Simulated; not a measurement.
**BiF5: relaxation and properties**

Aim: for BiF5, find the equilibrium cell, see whether it has a gap, which orbitals make up the states near it and how charge is shared and locate the band edges and the effective masses.

Method: DFT r2SCAN, scalar-relativistic, plane waves, PAW.

## Step 1: The system as given

The structure is tetragonal, space group I4/m (No. 87). The conventional cell has a = 6.581 Å, b = 6.581 Å, c = 4.229 Å, α = 90.00°, β = 90.00°, γ = 90.00°. Around Bi (site symmetry 4/m) lie 6 F at 1.90 to 2.11 Å. Around F (site symmetry m) lie 1 Bi at 1.90 Å. F (site symmetry 4/m) has 2 Bi at 2.11 Å as nearest neighbours.

Coordinates:

```
Bi F
1.0
    -3.29050    3.29050    2.11450
     3.29050   -3.29050    2.11450
     3.29050    3.29050   -2.11450
Bi F
1 5
Cartesian
  0.0000 0.0000 0.0000
  -1.5334 2.5732 2.1145
  2.5732 1.5334 2.1145
  4.8239 0.7173 0.0000
  0.7173 1.7571 0.0000
  0.0000 0.0000 2.1145
```

The structure comes from the Crystallography Open Database.

## Step 2: Probe: one point at the start

Contents of input.yaml:

```yaml
crystal:
  lattice:
    - [-3.2905, 3.2905, 2.1145]
    - [3.2905, -3.2905, 2.1145]
    - [3.2905, 3.2905, -2.1145]
  atoms:
    - { symbol: Bi, position: [0.0, 0.0, 0.0] }
    - { symbol: F, position: [0.891, 0.267, 0.158] }
    - { symbol: F, position: [0.733, 0.891, 0.624] }
    - { symbol: F, position: [0.109, 0.733, 0.842] }
    - { symbol: F, position: [0.267, 0.109, 0.376] }
    - { symbol: F, position: [0.5, 0.5, 0.0] }
basis:
  ecutwfc: 500
kpoints:
  mp_grid: { grid: [6, 6, 6] }
hamiltonian:
  xc: r2scan
scf:
  occupations: { method: gaussian, width: 0.1 }
output:
  forces: true
  stress: true
  eigenvalues: true
```

Log (excerpt; [...] marks lines left out):

```text
Warning: RAYON_NUM_THREADS=1 ignored (pool sized by the plan → 1); use --threads N
[...]
Pseudopotentials: kind: paw
Pseudopotential: Bi, paw, valence charge 15, recommended cutoff 500 eV (meta_gga), Bi.paw
Pseudopotential: F, paw, valence charge 7, recommended cutoff 500 eV (meta_gga), F.paw
Functional definition: r2SCAN
[...]
Crystal: 6 atoms, lattice volume = 91.578 Å³
Basis set: ecut = 500 eV, 2315 PW (Γ), exchange–correlation on 160×160×160 points (64 copies of the dense FFT grid, shifted against one another)
Bands: 31, of which v1, the nominal top of the filled ones, is band 25 counted from 1 (24 counted from 0)
Symmetry: 8 space group operations
Space group: I4/m (ITA 87), of the structure as read, at distance tolerance 4.5e-5 Å
[...]
SCF converged after 7 iterations
Free energy (F): -16456.699674 eV
[...]
E sigma→0 (E₀):  -16456.699674 eV
Fermi energy:    1.765554 eV
[...]
--- Forces (eV/Å), atoms counted from 1 ---
  atom   1  Bi     0.00000000    -0.00000000     0.00000000
  atom   2  F      1.80625564    -0.64157757     0.00000000
  atom   3  F     -0.64157757    -1.80625564     0.00000000
  atom   4  F     -1.80625564     0.64157757     0.00000000
  atom   5  F      0.64157757     1.80625564     0.00000000
  atom   6  F      0.00000000    -0.00000000    -0.00000000
[...]
--- Stress (GPa, compression-positive) ---
       12.524724      -0.000003       0.000000
        0.000003      12.524724      -0.000000
        0.000000      -0.000000       2.891298
  P = ⅓ Tr σ = 9.3136 GPa (93.136 kbar)
--- Band table (eV; the first three rows and the last of 36) ---
[...]
```

Run time: 15 s. Hardware: 1 thread of an Arm CPU, shared host; peak memory 0.68 GiB.

From the probe: pressure 9.3 GPa, largest force 1.92 eV/Å, gap on this mesh 3.74 eV. 

## Step 3: A loose first relaxation

input.yaml: that of step 2 with these lines changed.

```diff
@@ -24 +24,6 @@
   eigenvalues: true
+relax:
+  adjacent_minimum: "off"
+  f_tol: 0.05
+  max_steps: 80
+  cell: { stress_tol: 0.5 }
```

Log:

```text
Warning: RAYON_NUM_THREADS=1 ignored (pool sized by the plan → 1); use --threads N
Engine: dft, aarch64-unknown-linux-gnu
[... 4 set-up lines as earlier in the session ...]
  parameter k0 = 0.174
  parameter k1 = 0.065
  parameter a1 = 4.9479
  exchange = r2scan_x(k0 = k0, k1 = k1, a1 = a1)
  correlation = r2scan_c
Crystal: 6 atoms, lattice volume = 91.578 Å³
Basis set: ecut = 500 eV, 2315 PW (Γ), exchange–correlation on 160×160×160 points (64 copies of the dense FFT grid, shifted against one another)
Bands: 31, of which v1, the nominal top of the filled ones, is band 25 counted from 1 (24 counted from 0)
[... 2 set-up lines as earlier in the session ...]
k-points: 36 of 216
Non-local potential: Bi, projectors of the file, l = 0: 2, l = 1: 2, l = 2: 2, l = 3: 2
Non-local potential: F, projectors of the file, l = 0: 2, l = 1: 2, l = 2: 1
PAW form: soft (Blöchl's): semilocal exchange-correlation on the pseudo side does not see the compensation charge
PAW frozen core: Bi, regenerated for the run's functional (the file was generated under x = pbe(κ = 0.804, μ = 0.2195149727645171), c = pbe(β = 0.06672455060314922))
PAW frozen core: F, regenerated for the run's functional (the file was generated under x = pbe(κ = 0.804, μ = 0.2195149727645171), c = pbe(β = 0.06672455060314922))
PAW one-centre angular grid: Bi, 590 points (default); XC on 160 Gauss nodes
PAW one-centre angular grid: F, 302 points (default); XC on 160 Gauss nodes
Initial density: superposition of atomic densities (neutral atoms: chi_scale 0, normalization atom), corrected by the library's trained network
Initial wavefunctions: pseudopotential atomic-orbital guess
Functional: x = r2scan, c = r2scan; τ floored in thin density (d = 2e-4 eV/Å³)
SCF iter   1: F=—  HF=-16456.641568 eV  |F-HF|=—  |Δ(HF+E_count)|=         —  Δρ=9.41e-3  dr2=7.62e-2  dr2_τ=2.22e-1  ethr=1.77e-3  ⟨swp⟩=6.1  Hψ=5017  notcnv=0  defer=10
preconditioner: auto → none  [insulator: Δε(μ)=3.858 eV  Ē_g=21.260 eV  σ=0.100 eV  W_gap=1.00  n_scr=16 (ndim 8)  ℏωp=27.4 eV  f_vac=0.232  D(μ)=0.00/eV (n_scr^D=0)  ε∞_Penn≈2.7]
SCF iter   2: F=—  HF=-16456.700827 eV  |F-HF|=—  |Δ(HF+E_count)|=   5.93e-2  Δρ=5.82e-3  dr2=1.01e-2  dr2_τ=2.77e-3  ethr=1.52e-4  ⟨swp⟩=2.1  Hψ=2392  notcnv=0  defer=60
SCF iter   3: F=—  HF=-16456.699616 eV  |F-HF|=—  |Δ(HF+E_count)|=   1.21e-3  Δρ=2.10e-3  dr2=1.91e-3  dr2_τ=3.11e-4  ethr=2.02e-5  ⟨swp⟩=2.0  Hψ=1664  notcnv=0  defer=60
SCF iter   4: F=—  HF=-16456.699785 eV  |F-HF|=—  |Δ(HF+E_count)|=   1.68e-4  Δρ=1.02e-3  dr2=5.70e-4  dr2_τ=5.60e-5  ethr=3.81e-6  ⟨swp⟩=2.8  Hψ=1883  notcnv=0  defer=60
SCF iter   5: F=—  HF=-16456.699672 eV  |F-HF|=—  |Δ(HF+E_count)|=   1.13e-4  Δρ=1.54e-4  dr2=7.09e-6  dr2_τ=2.03e-6  ethr=1.14e-6  ⟨swp⟩=2.0  Hψ=1524  notcnv=0  defer=60
SCF iter   6: F=—  HF=-16456.699674 eV  |F-HF|=—  |Δ(HF+E_count)|=   2.40e-6  Δρ=4.74e-5  dr2=4.86e-7  dr2_τ=1.17e-7  ethr=1.42e-8  ⟨swp⟩=2.3  Hψ=1619  notcnv=0  defer=60
SCF iter   7: F=-16456.699674 eV  HF=-16456.699674 eV  |F-HF|=6.86e-9  |Δ(HF+E_count)|=   3.87e-7  Δρ=5.66e-6  dr2=8.98e-9  dr2_τ=1.64e-9  ethr=2.00e-10  ⟨swp⟩=11.0  Hψ=5802  notcnv=0
SCF 1 converged in 7 iterations: F = -16456.699674 eV  dr2 = 8.98e-9
relax step   1: F+E_penalty+E_count = -16456.69967431 eV  Δ(F+E_penalty+E_count) = +0.000e0 eV  max|allowed force component| = 1.806e0 eV/Å  Δτ_max = 0.0000 Å  P = +9.314 GPa  Ω = 91.578 Å³  (7 SCF iters, dr2 threshold 1.00e-7 eV, accepted)
Crystal: 6 atoms, lattice volume = 91.852 Å³
Basis set: ecut = 500 eV, 2331 PW (Γ), exchange–correlation on 160×160×160 points (64 copies of the dense FFT grid, shifted against one another)
Initial density: handed on by an earlier stage of this run
Initial wavefunctions: those handed on with the density
iter 1 solved again at ethr=1.79e-4 eV; its pass at ethr=3.10e-3 eV (dr2=8.96e-2 eV) is discarded
SCF iter   1: F=—  HF=-16457.200252 eV  |F-HF|=—  |Δ(HF+E_count)|=         —  Δρ=2.52e-2  dr2=8.90e-2  dr2_τ=2.25e0  ethr=1.79e-4  ⟨swp⟩=2.0  Hψ=5707  notcnv=0
preconditioner: auto → none  [insulator: Δε(μ)=2.870 eV  Ē_g=20.474 eV  σ=0.100 eV  W_gap=1.00  n_scr=16 (ndim 8)  ℏωp=27.4 eV  f_vac=0.219  D(μ)=0.00/eV (n_scr^D=0)  ε∞_Penn≈2.8]
SCF iter   2: F=—  HF=-16456.955946 eV  |F-HF|=—  |Δ(HF+E_count)|=   2.44e-1  Δρ=1.15e-2  dr2=1.28e-2  dr2_τ=6.66e-3  ethr=1.78e-4  ⟨swp⟩=2.9  Hψ=2275  notcnv=0
SCF iter   3: F=—  HF=-16456.968795 eV  |F-HF|=—  |Δ(HF+E_count)|=   1.28e-2  Δρ=2.81e-3  dr2=1.04e-3  dr2_τ=5.35e-4  ethr=2.56e-5  ⟨swp⟩=2.4  Hψ=2024  notcnv=0
SCF iter   4: F=—  HF=-16456.969934 eV  |F-HF|=—  |Δ(HF+E_count)|=   1.14e-3  Δρ=1.03e-3  dr2=5.85e-4  dr2_τ=5.88e-5  ethr=2.08e-6  ⟨swp⟩=2.0  Hψ=1906  notcnv=0
SCF iter   5: F=—  HF=-16456.969795 eV  |F-HF|=—  |Δ(HF+E_count)|=   1.39e-4  Δρ=2.78e-4  dr2=3.26e-5  dr2_τ=4.99e-6  ethr=1.17e-6  ⟨swp⟩=2.0  Hψ=1600  notcnv=0
SCF iter   6: F=—  HF=-16456.969797 eV  |F-HF|=—  |Δ(HF+E_count)|=   1.69e-6  Δρ=9.81e-5  dr2=4.48e-6  dr2_τ=6.32e-7  ethr=6.51e-8  ⟨swp⟩=2.4  Hψ=1920  notcnv=0
SCF iter   7: F=-16456.969797 eV  HF=-16456.969797 eV  |F-HF|=6.33e-8  |Δ(HF+E_count)|=   5.29e-7  Δρ=2.20e-5  dr2=1.16e-7  dr2_τ=3.84e-8  ethr=1.20e-9  ⟨swp⟩=4.9  Hψ=5960  notcnv=0
SCF 2 converged in 7 iterations: F = -16456.969797 eV  dr2 = 1.16e-7
relax step   2: F+E_penalty+E_count = -16456.96979663 eV  Δ(F+E_penalty+E_count) = -2.701e-1 eV  max|allowed force component| = 1.595e-1 eV/Å  Δτ_max = 0.0944 Å  P = +0.563 GPa  Ω = 91.852 Å³  energy of the carried Pulay correction = -2.371e-4 eV  (7 SCF iters, dr2 threshold 6.00e-7 eV, accepted)
Crystal: 6 atoms, lattice volume = 90.877 Å³
Basis set: ecut = 500 eV, 2307 PW (Γ), exchange–correlation on 160×160×160 points (64 copies of the dense FFT grid, shifted against one another)
iter 1 solved again at ethr=5.38e-5 eV; its pass at ethr=3.10e-3 eV (dr2=2.69e-2 eV) is discarded
SCF iter   1: F=—  HF=-16457.120329 eV  |F-HF|=—  |Δ(HF+E_count)|=         —  Δρ=1.45e-2  dr2=2.67e-2  dr2_τ=8.41e-1  ethr=5.38e-5  ⟨swp⟩=1.9  Hψ=5474  notcnv=0
preconditioner: auto → none  [insulator: Δε(μ)=2.764 eV  Ē_g=20.550 eV  σ=0.100 eV  W_gap=1.00  n_scr=16 (ndim 8)  ℏωp=27.5 eV  f_vac=0.197  D(μ)=0.00/eV (n_scr^D=0)  ε∞_Penn≈2.8]
SCF iter   2: F=—  HF=-16456.973361 eV  |F-HF|=—  |Δ(HF+E_count)|=   1.47e-1  Δρ=6.27e-3  dr2=4.13e-3  dr2_τ=1.75e-3  ethr=5.35e-5  ⟨swp⟩=2.2  Hψ=2219  notcnv=0
SCF iter   3: F=—  HF=-16456.977597 eV  |F-HF|=—  |Δ(HF+E_count)|=   4.24e-3  Δρ=1.26e-3  dr2=3.71e-4  dr2_τ=8.93e-5  ethr=8.27e-6  ⟨swp⟩=2.2  Hψ=1996  notcnv=0
SCF iter   4: F=—  HF=-16456.977773 eV  |F-HF|=—  |Δ(HF+E_count)|=   1.76e-4  Δρ=5.80e-4  dr2=1.67e-4  dr2_τ=1.87e-5  ethr=7.41e-7  ⟨swp⟩=2.1  Hψ=1800  notcnv=0
SCF iter   5: F=—  HF=-16456.977743 eV  |F-HF|=—  |Δ(HF+E_count)|=   3.01e-5  Δρ=1.05e-4  dr2=3.85e-6  dr2_τ=8.00e-7  ethr=3.34e-7  ⟨swp⟩=2.0  Hψ=1725  notcnv=0
SCF iter   6: F=—  HF=-16456.977744 eV  |F-HF|=—  |Δ(HF+E_count)|=   1.02e-6  Δρ=4.49e-5  dr2=8.95e-7  dr2_τ=1.47e-7  ethr=1.20e-9  ⟨swp⟩=7.2  Hψ=5735  notcnv=0
SCF iter   7: F=-16456.977744 eV  HF=-16456.977744 eV  |F-HF|=4.35e-8  |Δ(HF+E_count)|=   3.96e-8  Δρ=1.53e-5  dr2=5.65e-8  dr2_τ=1.99e-8  ethr=1.20e-9  ⟨swp⟩=5.0  Hψ=4386  notcnv=0
SCF 3 converged in 7 iterations: F = -16456.977744 eV  dr2 = 5.65e-8
relax step   3: F+E_penalty+E_count = -16456.97774364 eV  Δ(F+E_penalty+E_count) = -7.947e-3 eV  max|allowed force component| = 2.826e-2 eV/Å  Δτ_max = 0.0592 Å  P = -0.259 GPa  Ω = 90.877 Å³  energy of the carried Pulay correction = +6.113e-4 eV  (7 SCF iters, dr2 threshold 6.00e-7 eV, accepted)
Initial wavefunctions: pseudopotential atomic-orbital guess (no wavefunctions were taken with the density)
iter 1 solved again at ethr=1.13e-7 eV; its pass at ethr=3.10e-3 eV (dr2=5.65e-5 eV) is discarded
SCF iter   1: F=—  HF=-16456.976825 eV  |F-HF|=—  |Δ(HF+E_count)|=         —  Δρ=1.52e-4  dr2=7.93e-7  dr2_τ=2.52e-6  ethr=1.13e-7  ⟨swp⟩=3.8  Hψ=8378  notcnv=0
preconditioner: auto → none  [insulator: Δε(μ)=2.829 eV  Ē_g=20.595 eV  σ=0.100 eV  W_gap=1.00  n_scr=16 (ndim 8)  ℏωp=27.5 eV  f_vac=0.200  D(μ)=0.00/eV (n_scr^D=0)  ε∞_Penn≈2.8]
SCF iter   2: F=—  HF=-16456.977040 eV  |F-HF|=—  |Δ(HF+E_count)|=   2.15e-4  Δρ=7.52e-5  dr2=1.98e-7  dr2_τ=3.42e-6  ethr=1.59e-9  ⟨swp⟩=2.0  Hψ=2002  notcnv=0
SCF iter   3: F=—  HF=-16456.977044 eV  |F-HF|=—  |Δ(HF+E_count)|=   3.97e-6  Δρ=1.33e-5  dr2=7.70e-8  dr2_τ=2.96e-8  ethr=3.95e-10  ⟨swp⟩=2.0  Hψ=2016  notcnv=0
SCF iter   4: F=-16456.977044 eV  HF=-16456.977044 eV  |F-HF|=3.04e-9  |Δ(HF+E_count)|=   7.26e-9  Δρ=2.10e-6  dr2=8.92e-10  dr2_τ=1.56e-9  ethr=1.20e-11  ⟨swp⟩=5.8  Hψ=5559  notcnv=0
SCF 4 converged in 4 iterations: F = -16456.977044 eV  dr2 = 8.92e-10
relax step   4: F+E_penalty+E_count = -16456.97704422 eV  Δ(F+E_penalty+E_count) = +6.994e-4 eV  max|allowed force component| = 2.811e-2 eV/Å  Δτ_max = 0.0000 Å  P = -0.263 GPa  Ω = 90.877 Å³  stress off target by 3.32e-1 GPa  SCF on the basis re-selected at this cell (its energy is not comparable with the rows above)  (4 SCF iters)
basis re-selected at this cell: Δ(F+E_penalty+E_count) = +6.994e-4 eV, ΔP = -0.004 GPa vs the last step (what re-selecting the basis moved, of the pressure what is left beyond the Pulay correction that the steps carried, after the strain that the cell walked since its last selection, with what the two solves' SCF thresholds leave and, on support functions, any second-order correction that the steps lacked; it is no measure of the basis error at this ecutwfc). This SCF's stress stands 3.32e-1 GPa from its target on what of the cell is left free (relax.cell.stress_tol is 5.00e-1 GPa) and its largest allowed force component is 2.81e-2 eV/Å (relax.f_tol is 5.00e-2 eV/Å): within both
SCF converged after 4 iterations
Free energy (F): -16456.977044 eV
Harris-Foulkes:  -16456.977044 eV  (|F-HF|=3.04e-9)
Internal energy: -16456.977044 eV  (E = F + TS)
E sigma→0 (E₀):  -16456.977044 eV
Fermi energy:    1.475243 eV
--- Per-component energies (eV) ---
  E_band       = -474.818359
  E_kinetic    = 1333.206822
  E_local      = -5046.923235  (includes V_loc(G=0)·N_el)
  E_nonlocal   = 939.729741
  E_hartree    = 1813.652227
  E_xc         = -526.815152
  E_vxc        = -723.258374  (∫ρ·V_xc dr)
  E_paw        = -11714.362763  (= ΣΔE_a)
  E_vpaw       = -657.774941  (= ΣTr[D̂ρ^β])
  E_aug_tail   = 0.004959  (compensation charges beyond the density's cutoff)
  E_vtau       = 52.892878  (kinetic-family band-sum trace: ∫τ·v_τ [+ j·A + Jᵃ·Aᵃ] dr)
  E_ewald      = -3256.188233
  E_core_change = 0.718590  (= ΣΔE_core)
  E_smearing   = -0.000000  (= −TS)
  E_closure    = 0.000000  (closes the sum)
  Σ components = -16456.977044   (vs F -16456.977044, Δ=0.00e0)
--- Forces (eV/Å), atoms counted from 1 ---
  atom   1  Bi     0.00000000    -0.00000000     0.00000000
  atom   2  F     -0.02810911     0.00512269     0.00000000
  atom   3  F      0.00512269     0.02810911     0.00000000
  atom   4  F      0.02810911    -0.00512269     0.00000000
  atom   5  F     -0.00512269    -0.02810911     0.00000000
  atom   6  F      0.00000000     0.00000000     0.00000000
  max |Σ_I F_I| component: 3.25e-19 eV/Å
--- Stress (GPa, compression-positive) ---
       -0.331644      -0.000000       0.000000
        0.000000      -0.331644       0.000000
        0.000000       0.000000      -0.126364
  P = ⅓ Tr σ = -0.2632 GPa (-2.632 kbar)
--- Band table (eV; the first three rows and the last of 36) ---
  k-point 0: bands = ["-23.3180", "-23.1522", "-22.3414", "-21.0329", "-21.0329", "-21.0126", "-21.0126", "-20.8887", "-19.1708", "-18.4801", "-6.7168", "-4.9739", "-3.2026", "-3.2026", "-1.5404", "-1.5404", "-1.3492", "-0.7792", "-0.7792", "-0.6764", "-0.4838", "-0.3210", "-0.3007", "-0.2635", "-0.2635", "2.8868", "11.5227", "11.9151", "12.1756", "12.1756", "16.1821"]
  k-point 1: bands = ["-23.3198", "-23.1513", "-22.3116", "-21.0574", "-21.0329", "-21.0325", "-21.0101", "-20.8875", "-19.1636", "-18.4787", "-6.7182", "-4.9850", "-3.2514", "-3.0997", "-1.6903", "-1.5523", "-1.2264", "-0.8752", "-0.8095", "-0.5645", "-0.4981", "-0.4168", "-0.3723", "-0.2677", "-0.1170", "3.0405", "11.1815", "11.5644", "12.2244", "12.8952", "16.2164"]
  k-point 2: bands = ["-23.3237", "-23.1500", "-22.2439", "-21.1527", "-21.0331", "-21.0316", "-21.0050", "-20.8869", "-19.1497", "-18.4756", "-6.7173", "-5.0071", "-3.3494", "-2.9067", "-1.8508", "-1.5526", "-1.1029", "-0.9631", "-0.8609", "-0.6300", "-0.5086", "-0.4443", "-0.4229", "-0.2113", "0.0106", "3.3144", "10.5856", "11.6505", "12.3460", "13.3870", "16.1980"]
  k-point 35: bands = ["-23.3355", "-23.1626", "-22.1035", "-21.1340", "-21.1340", "-21.0314", "-21.0314", "-20.8862", "-19.1376", "-18.5240", "-6.8378", "-5.0702", "-2.8828", "-2.8828", "-1.7346", "-1.7346", "-1.2681", "-1.1603", "-0.7052", "-0.7052", "-0.4778", "-0.4218", "-0.3144", "-0.3144", "0.0260", "3.5109", "11.1936", "11.1936", "11.8478", "14.2756", "14.8555"]
--- Relaxed structure (3 steps of the walk, 3 accepted, 1 SCFs on fresh bases) ---
  F+E_penalty+E_count = -16456.97704422 eV   max|allowed force component| = 2.811e-2 eV/Å   (the final SCF, on the basis selected at the relaxed cell)
  cell:  # Å, volume = 90.8773 Å³
    - [-3.2591690257364334, 3.2591690257364334, 2.1388561667552155]
    - [3.2591690257364334, -3.2591690257364334, 2.1388561667552155]
    - [3.2591690257364334, 3.2591690257364334, -2.1388561667552155]
  atoms:
    - { symbol: Bi, position: [-1.3837748409513965e-33, -1.757304843212079e-19, -1.7573048432120924e-19] }
    - { symbol: F, position: [0.9032448080074573, 0.2859098607362893, 0.18915466874374656] }
    - { symbol: F, position: [0.7140901392637107, 0.9032448080074573, 0.6173349472711681] }
    - { symbol: F, position: [0.09675519199254276, 0.7140901392637107, 0.8108453312562534] }
    - { symbol: F, position: [0.28590986073628927, 0.09675519199254264, 0.3826650527288319] }
    - { symbol: F, position: [0.49999999999999994, 0.49999999999999994, -1.757304843212061e-19] }
```

Wall time 64 s (1 thread of an Arm CPU, shared host); peak memory 0.69 GiB.

Step by step:

```
step  energy from step 1 (eV/cell)  largest force component (eV/Å)  pressure (GPa)  volume (Å³)
   1                        0.0000                          1.8063            9.31        91.58
   2                       -0.2701                          0.1595            0.56        91.85
   3                       -0.2781                          0.0283           -0.26        90.88
   4                       -0.2774                          0.0281           -0.26        90.88
```

Step 1 is the start. Step 4 repeats the geometry before it on a plane-wave basis chosen anew for that cell, so its energy need not be comparable with the rows above.

Lengths and angles in the start's conventional setting:

|  | before | after | change |
| --- | --- | --- | --- |
| a (Å) | 6.581 | 6.518 | -1.0 % |
| b (Å) | 6.581 | 6.518 | -1.0 % |
| c (Å) | 4.229 | 4.278 | +1.2 % |
| volume (Å³/atom) | 15.26 | 15.15 | -0.8 % |
| shortest distance (Å) | 1.898 | 1.967 | +3.7 % |
| space group (0.01 Å) | I4/m | I4/m | same |

The run keeps the 8 symmetry operations of the start, so it could not have lowered the symmetry.

(Part 1 of 3 ends here.)
